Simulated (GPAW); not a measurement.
# Ti (P6_3/mmc) in GPAW: further runs

The runs below take Ti through relaxation of cell and atoms, with PBEsol, PBEsol+D3, PBEsol+D3(BJ), PBEsol+D3(BJ)+ATM, PBEsol+D4.

Everything below comes from runs of GPAW 26.7.0. Logs are shortened: lines on timing, memory, paths and dates and some standing lists are left out, and cuts for length are marked. The log counts tension as positive stress, the text compression.

**1. The structure**

Symmetry: P6_3/mmc, No. 194, hexagonal system. The conventional cell has a = 2.950 Å, b = 2.950 Å, c = 4.680 Å, α = 90.00°, β = 90.00°, γ = 120.00°. Ti (site symmetry -6m2) is surrounded by 12 Ti at 2.89 to 2.95 Å.

**2. Relaxation of cell and atoms, PBEsol**

Contents of run.py:

```python
from ase import Atoms
from ase.filters import FrechetCellFilter
from ase.io import write
from ase.optimize import BFGS
from gpaw import GPAW, PW, setup_paths

setup_paths.insert(0, '.')

atoms = Atoms(['Ti', 'Ti'],
              cell=[[2.95, 0.0, 0.0],
                    [-1.475, 2.5547749412, 0.0],
                    [0.0, 0.0, 4.68]],
              scaled_positions=[[0.6666666667, 0.3333333333, 0.75],
                                [0.3333333333, 0.6666666667, 0.25]],
              pbc=True)

calc = GPAW(mode=PW(600),
            xc='PBEsol',
            kpts={'size': (9, 9, 5), 'gamma': True},
            occupations={'name': 'fermi-dirac', 'width': 0.05},
            nbands=24,
            convergence={'density': 1e-05, 'forces': 0.0001},
            maxiter=150,
            txt='gpaw.txt')
atoms.calc = calc
opt = BFGS(FrechetCellFilter(atoms), trajectory='relax.traj', logfile='-')
done = opt.run(fmax=0.02, steps=60)
calc.write('gs.gpw')
write('result.traj', atoms)
print('Converged:', done)
print('Cell:', atoms.cell.cellpar().round(4))
print('Volume:', round(atoms.get_volume(), 4))
print(atoms.get_scaled_positions().round(5))
```

Potentials or basis: PAW data sets generated in the run's folder for this functional, pw.

Started as:

```sh
$ gpaw-setup -f PBEsol Ti
$ OMP_NUM_THREADS=1 python run.py
```

gpaw.txt:

```text
__  _  _
 | _ |_)|_||  |
 |__||  | ||/\| - 26.7.0

Input parameters:
  mode=PW(ecut=600.0),
  convergence={'density': 1e-05, 'forces': 0.0001},
  kpts=MonkhorstPack(size=(9, 9, 5), gamma=True),
  maxiter=150,
  nbands=24,
  occupations=Occupations(name='fermi-dirac', width=0.05),
  xc=XC(name='PBEsol')

Diagonalizing LCAO Hamiltonian
Converting LCAO to pw mode

          Ti

        Ti

Atoms  # Å, Bohr magnetons
|   | symbol |         x |        y |        z |    initial magnetic moments |
|---|--------|-----------|----------|----------|-----------------------------|
| 0 |     Ti |  1.475000 | 0.851592 | 3.510000 | ( 0.0000,  0.0000,  0.0000) |
| 1 |     Ti | -0.000000 | 1.703183 | 1.170000 | ( 0.0000,  0.0000,  0.0000) |

Unit cell  # Å
| periodic |         x |        y |        z |  lengths |     angles |
|----------|-----------|----------|----------|----------|------------|
|      yes |  2.950000 | 0.000000 | 0.000000 | 2.950000 |  90.000000 |
|      yes | -1.475000 | 2.554775 | 0.000000 | 2.950000 |  90.000000 |
|      yes |  0.000000 | 0.000000 | 4.680000 | 4.680000 | 120.000000 |

Number of symmetries: 12
Symmetry operations  # r_c * U_cc + t_c -> r_c
|    | kind |            matrix            |
|----|------|------------------------------|
|  0 |  σ   |  1, 1, 0,  0,-1, 0,  0, 0, 1 |
|  1 |  S6  |  1, 1, 0, -1, 0, 0,  0, 0,-1 |
|  2 |  E   |  1, 0, 0,  0, 1, 0,  0, 0, 1 |
|  3 |  C2  |  1, 0, 0, -1,-1, 0,  0, 0,-1 |
|  4 |  C2  |  0, 1, 0,  1, 0, 0,  0, 0,-1 |
|  5 |  C3  |  0, 1, 0, -1,-1, 0,  0, 0, 1 |
|  6 |  S6  |  0,-1, 0,  1, 1, 0,  0, 0,-1 |
|  7 |  σ   |  0,-1, 0, -1, 0, 0,  0, 0, 1 |
|  8 |  σ   | -1, 0, 0,  1, 1, 0,  0, 0, 1 |
|  9 |  i   | -1, 0, 0,  0,-1, 0,  0, 0,-1 |
| 10 |  C3  | -1,-1, 0,  1, 0, 0,  0, 0, 1 |
| 11 |  C2  | -1,-1, 0,  0, 1, 0,  0, 0,-1 |
[... 167 lines left out ...]
No gap
No difference between direct/indirect transitions

Stress tensor  # eV/Ang^3
|         x |         y |         z |
|-----------|-----------|-----------|
|  0.037781 | -0.000000 |  0.000000 |
| -0.000000 |  0.037781 | -0.000000 |
|  0.000000 |  0.000000 |  0.042774 |

Forces  # eV/Ang
|        x |        y |        z |
|----------|----------|----------|
|  0.00000 |  0.00000 | -0.00001 |  # Ti   0
| -0.00000 | -0.00000 |  0.00001 |  # Ti   1

Interpolating wave functions to new cell

          Ti

        Ti

Atoms  # Å, Bohr magnetons
|   | symbol |         x |        y |        z |    initial magnetic moments |
|---|--------|-----------|----------|----------|-----------------------------|
| 0 |     Ti |  1.467997 | 0.847548 | 3.491138 | ( 0.0000,  0.0000,  0.0000) |
| 1 |     Ti | -0.000000 | 1.695097 | 1.163713 | ( 0.0000,  0.0000,  0.0000) |

Unit cell  # Å
| periodic |         x |        y |        z |  lengths |     angles |
|----------|-----------|----------|----------|----------|------------|
|      yes |  2.935994 | 0.000000 | 0.000000 | 2.935994 |  90.000000 |
|      yes | -1.467997 | 2.542645 | 0.000000 | 2.935994 |  90.000000 |
|      yes |  0.000000 | 0.000000 | 4.654851 | 4.654851 | 120.000000 |

Number of symmetries: 12
Symmetry operations  # r_c * U_cc + t_c -> r_c
|    | kind |            matrix            |
|----|------|------------------------------|
|  0 |  σ   |  1, 1, 0,  0,-1, 0,  0, 0, 1 |
|  1 |  S6  |  1, 1, 0, -1, 0, 0,  0, 0,-1 |
|  2 |  E   |  1, 0, 0,  0, 1, 0,  0, 0, 1 |
|  3 |  C2  |  1, 0, 0, -1,-1, 0,  0, 0,-1 |
|  4 |  C2  |  0, 1, 0,  1, 0, 0,  0, 0,-1 |
|  5 |  C3  |  0, 1, 0, -1,-1, 0,  0, 0, 1 |
|  6 |  S6  |  0,-1, 0,  1, 1, 0,  0, 0,-1 |
|  7 |  σ   |  0,-1, 0, -1, 0, 0,  0, 0, 1 |
|  8 |  σ   | -1, 0, 0,  1, 1, 0,  0, 0, 1 |
|  9 |  i   | -1, 0, 0,  0,-1, 0,  0, 0,-1 |
| 10 |  C3  | -1,-1, 0,  1, 0, 0,  0, 0, 1 |
| 11 |  C2  | -1,-1, 0,  0, 1, 0,  0, 0,-1 |
[... 146 lines left out ...]
|          2 |       -24.904 |     2.000 |
|          3 |       -24.243 |     2.000 |
|          4 |       -24.243 |     2.000 |
|          5 |       -24.186 |     2.000 |
|          6 |       -24.141 |     2.000 |
|          7 |       -24.141 |     2.000 |
[... 8 lines left out ...]
|         16 |        10.039 |     0.000 |
|         17 |        10.039 |     0.000 |
|        ... |               |           |
|         23 |        25.807 |     0.000 |

No gap
No difference between direct/indirect transitions

Stress tensor  # eV/Ang^3
|         x |         y |        z |
|-----------|-----------|----------|
|  0.028650 | -0.000000 | 0.000000 |
| -0.000000 |  0.028650 | 0.000000 |
|  0.000000 |  0.000000 | 0.032764 |

Forces  # eV/Ang
|        x |       y |        z |
|----------|---------|----------|
| -0.00000 | 0.00000 |  0.00004 |  # Ti   0
| -0.00000 | 0.00000 | -0.00004 |  # Ti   1

Interpolating wave functions to new cell

          Ti

        Ti

Atoms  # Å, Bohr magnetons
|   | symbol |         x |        y |        z |    initial magnetic moments |
|---|--------|-----------|----------|----------|-----------------------------|
| 0 |     Ti |  1.447260 | 0.835576 | 3.434802 | ( 0.0000,  0.0000,  0.0000) |
| 1 |     Ti | -0.000000 | 1.671152 | 1.144931 | ( 0.0000,  0.0000,  0.0000) |

Unit cell  # Å
| periodic |         x |        y |         z |  lengths |     angles |
|----------|-----------|----------|-----------|----------|------------|
|      yes |  2.894520 | 0.000000 | -0.000000 | 2.894520 |  90.000000 |
|      yes | -1.447260 | 2.506728 | -0.000000 | 2.894520 |  90.000000 |
|      yes |  0.000000 | 0.000000 |  4.579734 | 4.579734 | 120.000000 |

Number of symmetries: 12
Symmetry operations  # r_c * U_cc + t_c -> r_c
|    | kind |            matrix            |
|----|------|------------------------------|
|  0 |  σ   |  1, 1, 0,  0,-1, 0,  0, 0, 1 |
|  1 |  S6  |  1, 1, 0, -1, 0, 0,  0, 0,-1 |
|  2 |  E   |  1, 0, 0,  0, 1, 0,  0, 0, 1 |
|  3 |  C2  |  1, 0, 0, -1,-1, 0,  0, 0,-1 |
|  4 |  C2  |  0, 1, 0,  1, 0, 0,  0, 0,-1 |
|  5 |  C3  |  0, 1, 0, -1,-1, 0,  0, 0, 1 |
|  6 |  S6  |  0,-1, 0,  1, 1, 0,  0, 0,-1 |
|  7 |  σ   |  0,-1, 0, -1, 0, 0,  0, 0, 1 |
|  8 |  σ   | -1, 0, 0,  1, 1, 0,  0, 0, 1 |
|  9 |  i   | -1, 0, 0,  0,-1, 0,  0, 0,-1 |
| 10 |  C3  | -1,-1, 0,  1, 0, 0,  0, 0, 1 |
| 11 |  C2  | -1,-1, 0,  0, 1, 0,  0, 0,-1 |
[... 167 lines left out ...]
No gap
No difference between direct/indirect transitions

Stress tensor  # eV/Ang^3
|         x |         y |         z |
|-----------|-----------|-----------|
| -0.001910 |  0.000000 |  0.000000 |
|  0.000000 | -0.001910 |  0.000000 |
|  0.000000 |  0.000000 | -0.001333 |

Forces  # eV/Ang
|        x |        y |        z |
|----------|----------|----------|
| -0.00000 |  0.00000 | -0.00001 |  # Ti   0
|  0.00000 | -0.00000 |  0.00001 |  # Ti   1

Interpolating wave functions to new cell

          Ti

        Ti

Atoms  # Å, Bohr magnetons
|   | symbol |         x |        y |        z |    initial magnetic moments |
|---|--------|-----------|----------|----------|-----------------------------|
| 0 |     Ti |  1.448361 | 0.836212 | 3.437462 | ( 0.0000,  0.0000,  0.0000) |
| 1 |     Ti | -0.000000 | 1.672424 | 1.145818 | ( 0.0000,  0.0000,  0.0000) |

Unit cell  # Å
| periodic |         x |        y |         z |  lengths |     angles |
|----------|-----------|----------|-----------|----------|------------|
|      yes |  2.896723 | 0.000000 |  0.000000 | 2.896723 |  90.000000 |
|      yes | -1.448361 | 2.508635 | -0.000000 | 2.896723 |  90.000000 |
|      yes | -0.000000 | 0.000000 |  4.583280 | 4.583280 | 120.000000 |

Number of symmetries: 12
Symmetry operations  # r_c * U_cc + t_c -> r_c
|    | kind |            matrix            |
|----|------|------------------------------|
|  0 |  σ   |  1, 1, 0,  0,-1, 0,  0, 0, 1 |
|  1 |  S6  |  1, 1, 0, -1, 0, 0,  0, 0,-1 |
|  2 |  E   |  1, 0, 0,  0, 1, 0,  0, 0, 1 |
|  3 |  C2  |  1, 0, 0, -1,-1, 0,  0, 0,-1 |
|  4 |  C2  |  0, 1, 0,  1, 0, 0,  0, 0,-1 |
|  5 |  C3  |  0, 1, 0, -1,-1, 0,  0, 0, 1 |
|  6 |  S6  |  0,-1, 0,  1, 1, 0,  0, 0,-1 |
|  7 |  σ   |  0,-1, 0, -1, 0, 0,  0, 0, 1 |
|  8 |  σ   | -1, 0, 0,  1, 1, 0,  0, 0, 1 |
|  9 |  i   | -1, 0, 0,  0,-1, 0,  0, 0,-1 |
| 10 |  C3  | -1,-1, 0,  1, 0, 0,  0, 0, 1 |
| 11 |  C2  | -1,-1, 0,  0, 1, 0,  0, 0,-1 |
[... 163 lines left out ...]
No gap
No difference between direct/indirect transitions

Stress tensor  # eV/Ang^3
|         x |         y |         z |
|-----------|-----------|-----------|
| -0.000191 | -0.000000 |  0.000000 |
| -0.000000 | -0.000191 | -0.000000 |
|  0.000000 | -0.000000 |  0.000516 |

Forces  # eV/Ang
|       x |        y |        z |
|---------|----------|----------|
| 0.00000 | -0.00000 | -0.00001 |  # Ti   0
| 0.00000 |  0.00000 |  0.00001 |  # Ti   1

# Writing to gs.gpw (mode='')
```

Wall time 85 s (1 thread of Arm Neoverse V2, shared host); peak memory 0.25 GiB.

Results:

```
Free energy                            : -14.3575 eV
Relaxed volume                         : 16.65 Å³/atom
Relaxed cell                           : a = 2.897 Å, b = 2.897 Å, c = 4.583 Å, α = 90.00°, β = 90.00°, γ = 120.00°
Space group after relaxing (to 0.05 Å) : P6_3/mmc (No. 194)
Energy gained by relaxing              : 15.2 meV/atom
Ionic steps                            : 4
Pressure after relaxing                : 0.0 GPa
Band gap on the k mesh                 : none (metal or under the smearing width)
```

Step by step:
```csv
step,energy change (eV),largest force (eV/Å),pressure (GPa),volume (Å³)
1,0.0000,0.0000,-6.32,35.27
2,-0.0156,0.0000,-4.81,34.75
3,-0.0298,0.0000,0.28,33.23
4,-0.0304,0.0000,-0.01,33.31
```

Final structure:
```cif
data_structure
_symmetry_space_group_name_H-M 'P 1'
_symmetry_Int_Tables_number 1
_cell_length_a 2.8967
_cell_length_b 2.8967
_cell_length_c 4.5833
_cell_angle_alpha 90.000
_cell_angle_beta 90.000
_cell_angle_gamma 120.000
_cell_volume 33.31
loop_
_atom_site_label
_atom_site_type_symbol
_atom_site_fract_x
_atom_site_fract_y
_atom_site_fract_z
_atom_site_occupancy
Ti1 Ti 0.66667 0.33333 0.75000 1
Ti2 Ti 0.33333 0.66667 0.25000 1
```

Levels at points of the mesh, in eV from the Fermi level:
| k point | band 8 | band 9 | band 10 | band 11 | band 12 | band 13 | band 14 | band 15 | band 16 | band 17 |
| --- | --- | --- | --- | --- | --- | --- | --- | --- | --- | --- |
| (0.00, 0.00, 0.00) | -32.44 | -6.29 | -2.80 | 0.79 | 0.79 | 0.88 | 0.92 | 1.33 | 1.33 | 1.68 |

Caveat: the real-space grid changes only in steps as the cell moves.

**3. Relaxation of cell and atoms, PBEsol+D3**

run.py, as its differences from that of step 2:

```diff
@@ -1,2 +1,3 @@
 from ase import Atoms
+from ase.calculators.mixing import SumCalculator
 from ase.filters import FrechetCellFilter
@@ -4,2 +5,3 @@
 from ase.optimize import BFGS
+from dftd3.ase import DFTD3
 from gpaw import GPAW, PW, setup_paths
@@ -24,3 +26,3 @@
             txt='gpaw.txt')
-atoms.calc = calc
+atoms.calc = SumCalculator([calc, DFTD3(method='pbesol', damping='d3zero')])
 opt = BFGS(FrechetCellFilter(atoms), trajectory='relax.traj', logfile='-')
```

Potentials or basis: PAW data sets generated in the run's folder for this functional, pw.

Started as:

```sh
$ gpaw-setup -f PBEsol Ti
$ OMP_NUM_THREADS=1 python run.py
```

gpaw.txt:

```text
__  _  _
 | _ |_)|_||  |
 |__||  | ||/\| - 26.7.0

Input parameters:
  mode=PW(ecut=600.0),
  convergence={'density': 1e-05, 'forces': 0.0001},
  kpts=MonkhorstPack(size=(9, 9, 5), gamma=True),
  maxiter=150,
  nbands=24,
  occupations=Occupations(name='fermi-dirac', width=0.05),
  xc=XC(name='PBEsol')

Diagonalizing LCAO Hamiltonian
Converting LCAO to pw mode

          Ti

        Ti

Atoms  # Å, Bohr magnetons
|   | symbol |         x |        y |        z |    initial magnetic moments |
|---|--------|-----------|----------|----------|-----------------------------|
| 0 |     Ti |  1.475000 | 0.851592 | 3.510000 | ( 0.0000,  0.0000,  0.0000) |
| 1 |     Ti | -0.000000 | 1.703183 | 1.170000 | ( 0.0000,  0.0000,  0.0000) |

Unit cell  # Å
| periodic |         x |        y |        z |  lengths |     angles |
|----------|-----------|----------|----------|----------|------------|
|      yes |  2.950000 | 0.000000 | 0.000000 | 2.950000 |  90.000000 |
|      yes | -1.475000 | 2.554775 | 0.000000 | 2.950000 |  90.000000 |
|      yes |  0.000000 | 0.000000 | 4.680000 | 4.680000 | 120.000000 |

Number of symmetries: 12
Symmetry operations  # r_c * U_cc + t_c -> r_c
|    | kind |            matrix            |
|----|------|------------------------------|
|  0 |  σ   |  1, 1, 0,  0,-1, 0,  0, 0, 1 |
|  1 |  S6  |  1, 1, 0, -1, 0, 0,  0, 0,-1 |
|  2 |  E   |  1, 0, 0,  0, 1, 0,  0, 0, 1 |
|  3 |  C2  |  1, 0, 0, -1,-1, 0,  0, 0,-1 |
|  4 |  C2  |  0, 1, 0,  1, 0, 0,  0, 0,-1 |
|  5 |  C3  |  0, 1, 0, -1,-1, 0,  0, 0, 1 |
|  6 |  S6  |  0,-1, 0,  1, 1, 0,  0, 0,-1 |
|  7 |  σ   |  0,-1, 0, -1, 0, 0,  0, 0, 1 |
|  8 |  σ   | -1, 0, 0,  1, 1, 0,  0, 0, 1 |
|  9 |  i   | -1, 0, 0,  0,-1, 0,  0, 0,-1 |
| 10 |  C3  | -1,-1, 0,  1, 0, 0,  0, 0, 1 |
| 11 |  C2  | -1,-1, 0,  0, 1, 0,  0, 0,-1 |
[... 110 lines left out ...]
SCF iterations
|iter     | |      energy | eigst |  dens |force |
|---------|-|-------------|-------|-------|------|
|iter:   1| |  -14.848379 | -0.12 |       |      |
|iter:   2| |  -14.724400 | -2.50 | -1.21 |      |
|iter:   3| |  -14.315081 | -1.29 | -1.25 |      |
|iter:   4| |  -14.318055 | -3.33 | -1.97 |      |
|iter:   5| |  -14.319878c| -3.68 | -2.29 |      |
|iter:   6| |  -14.319932c| -5.62 | -3.35 |      |
|iter:   7| |  -14.319942c| -6.27 | -3.79 |      |
|iter:   8| |  -14.319942c| -7.98c| -4.63 |      |
|iter:   9| |  -14.319942c| -8.08c| -5.03c|      |
|iter:  10| |  -14.319942c| -8.38c| -5.58c|-3.54 |
|iter:  11| |  -14.319942c| -9.09c| -6.46c|-4.93c|

Converged in 11 steps
Energy contributions relative to reference atoms: (reference = -46395.495296)

Energy contributions:
  Kinetic:           7.708790
  Coulomb:          -8.122319
  Zero:              0.046777
  External:          0.000000
  Xc:              -13.945259
  Entropy:          -0.015862
  Spinorbit:         0.000000
  ----------------------------
  Free energy:     -14.327873
  Extrapolated:    -14.319942

dipole moment: (0.000000, 0.000000, 0.000000)  # |e|*Ang
[... 223 lines left out ...]
|          2 |       -24.799 |     2.000 |
|          3 |       -24.119 |     2.000 |
|          4 |       -24.119 |     2.000 |
|          5 |       -24.059 |     2.000 |
|          6 |       -24.014 |     2.000 |
|          7 |       -24.014 |     2.000 |
[... 8 lines left out ...]
|         16 |        10.155 |     0.000 |
|         17 |        10.155 |     0.000 |
|        ... |               |           |
|         23 |        25.973 |     0.000 |

No gap
No difference between direct/indirect transitions

Stress tensor  # eV/Ang^3
|        x |         y |         z |
|----------|-----------|-----------|
| 0.022704 |  0.000000 |  0.000000 |
| 0.000000 |  0.022704 | -0.000000 |
| 0.000000 | -0.000000 |  0.026498 |

Forces  # eV/Ang
|        x |        y |        z |
|----------|----------|----------|
| -0.00000 |  0.00000 |  0.00005 |  # Ti   0
|  0.00000 | -0.00000 | -0.00005 |  # Ti   1

Interpolating wave functions to new cell

          Ti

        Ti

Atoms  # Å, Bohr magnetons
|   | symbol |         x |        y |        z |    initial magnetic moments |
|---|--------|-----------|----------|----------|-----------------------------|
| 0 |     Ti |  1.427511 | 0.824174 | 3.388097 | ( 0.0000,  0.0000,  0.0000) |
| 1 |     Ti | -0.000000 | 1.648348 | 1.129362 | ( 0.0000,  0.0000,  0.0000) |
[... 134 lines left out ...]
SCF iterations
|iter     | |      energy | eigst |  dens |force |
|---------|-|-------------|-------|-------|------|
|iter:   1| |  -14.628732 | -0.18 |       |      |
|iter:   2| |  -14.553882 | -2.46 | -1.37 |      |
|iter:   3| |  -14.308582 | -1.51 | -1.42 |      |
|iter:   4| |  -14.314788 | -3.86 | -2.25 |      |
|iter:   5| |  -14.317612c| -4.03 | -2.52 |      |
|iter:   6| |  -14.317617c| -6.39 | -3.64 |      |
|iter:   7| |  -14.317619c| -7.62c| -4.10 |      |
|iter:   8| |  -14.317619c| -7.84c| -4.92 |      |
|iter:   9| |  -14.317619c| -8.50c| -5.70c|      |
|iter:  10| |  -14.317619c| -8.95c| -6.02c|-3.72 |
|iter:  11| |  -14.317619c| -9.36c| -6.46c|-4.79c|

Converged in 11 steps
Energy contributions relative to reference atoms: (reference = -46395.495296)

Energy contributions:
  Kinetic:          15.871717
  Coulomb:         -13.910014
  Zero:              0.036532
  External:          0.000000
  Xc:              -16.309026
  Entropy:          -0.013657
  Spinorbit:         0.000000
  ----------------------------
  Free energy:     -14.324447
  Extrapolated:    -14.317619

dipole moment: (0.000000, 0.000000, 0.000000)  # |e|*Ang
[... 241 lines left out ...]
No gap
No difference between direct/indirect transitions

Stress tensor  # eV/Ang^3
|         x |         y |         z |
|-----------|-----------|-----------|
| -0.030079 | -0.000000 | -0.000000 |
| -0.000000 | -0.030079 |  0.000000 |
| -0.000000 |  0.000000 | -0.031130 |

Forces  # eV/Ang
|       x |        y |        z |
|---------|----------|----------|
| 0.00000 |  0.00000 | -0.00002 |  # Ti   0
| 0.00000 | -0.00000 |  0.00002 |  # Ti   1

# Writing to gs.gpw (mode='')
```

Run time: 87 s. Hardware: 1 thread of Arm Neoverse V2, shared host; peak memory 0.25 GiB.

What came out:

| Property | Result |
| --- | --- |
| Free energy | -15.1199 eV |
| Relaxed volume | 16.04 Å³/atom |
| Relaxed cell | a = 2.860 Å, b = 2.860 Å, c = 4.528 Å, α = 90.00°, β = 90.00°, γ = 120.00° |
| Space group after relaxing (to 0.05 Å) | P6_3/mmc (No. 194) |
| Energy gained by relaxing | 46.1 meV/atom |
| Ionic steps | 4 |
| Pressure after relaxing | 0.0 GPa |
| Band gap on the k mesh | none (metal or under the smearing width) |
| Dispersion energy per atom | -0.394 eV |

The path:
```tsv
step	energy change (eV)	largest force (eV/Å)	pressure (GPa)	volume (Å³)
1	0.0000	0.0000	-10.20	35.27
2	-0.0434	0.0001	-7.95	34.43
3	-0.0907	0.0000	0.73	31.89
4	-0.0922	0.0000	-0.05	32.08
```

Final structure:
```xyz
2
Lattice="2.8604 0.0000 0.0000 -1.4302 2.4772 0.0000 0.0000 0.0000 4.5277" Properties=species:S:1:pos:R:3 pbc="T T T"
Ti    1.4302    0.8257    3.3958
Ti    0.0000    1.6515    1.1319
```

Caveat: the real-space grid changes only in steps as the cell moves; pairwise dispersion overbinds metals, which lowers pressure and volume.

(Continued in part 2 of 2.)
